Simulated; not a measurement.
Crystal: BaAs2Rh2.

```
Ba Rh As
1.0
    -2.03061    2.03061    6.53015
     2.03061   -2.03061    6.53015
     2.03061    2.03061   -6.53015
Ba Rh As
1 2 2
Direct
  0.00000 0.00000 0.00000
  0.25000 0.75000 0.50000
  0.75000 0.25000 0.50000
  0.64524 0.64524 0.00000
  0.35476 0.35476 0.00000
```

The cell is a database's computed one.

```yaml
Program: an electronic-structure code
Task: relaxation of cell and atoms
Functional: revPBE
Dispersion: D4
Potentials_or_basis: built-in PAW
Cutoff: "420 eV (not typed: the program's choice for these potentials)"
k_mesh: 9 × 9 × 9
Occupations: fermi-dirac, width 0.05 eV
Spin: no spin polarisation
```

At the start: volume 21.54 Å³/atom.

**Question.** How do energy, volume and symmetry change on relaxing?

**Answer.** It ends after 5 steps and the volume is 20.69 Å³/atom (-4.0 %); space group I4/mmm (No. 139, to 0.05 Å).

The path:
```tsv
step	energy change (eV)	largest force (eV/Å)	volume (Å³)
1	0.0000	0.3680	107.71
2	-0.0312	0.3307	101.09
3	-0.0521	0.0093	103.70
4	-0.0524	0.0004	103.45
5	-0.0512	0.0006	103.45
```

Final structure:
```cif
data_structure
_symmetry_space_group_name_H-M 'P 1'
_symmetry_Int_Tables_number 1
_cell_length_a 7.0091
_cell_length_b 7.0091
_cell_length_c 7.0091
_cell_angle_alpha 146.687
_cell_angle_beta 146.687
_cell_angle_gamma 47.828
_cell_volume 103.45
loop_
_atom_site_label
_atom_site_type_symbol
_atom_site_fract_x
_atom_site_fract_y
_atom_site_fract_z
_atom_site_occupancy
Ba1 Ba 0.00000 0.00000 0.00000 1
Rh1 Rh 0.25000 0.75000 0.50000 1
Rh2 Rh 0.75000 0.25000 0.50000 1
As1 As 0.64082 0.64082 0.00000 1
As2 As 0.35918 0.35918 0.00000 1
```

Caveat: the plane-wave basis is chosen anew once the cell has moved, so the energies of steps on either side of that aren't comparable; the PAW data sets come from PBE, with cores solved anew for the run's functional, which leaves a small shift of forces and pressure.

The revPBE+D4 cell relaxation behind this (5 atoms in its input) needed 29 s of wall time on 2 threads of Intel Xeon Platinum 8488C (Sapphire Rapids), with a peak memory of 0.68 GiB. Launch command: `dft run input.yaml --threads 2 --pin off --max-ram 5632MiB --backend cpu --events-out ev --progress --plain --runs-dir out`. The host was shared with other jobs. The program was a development build.
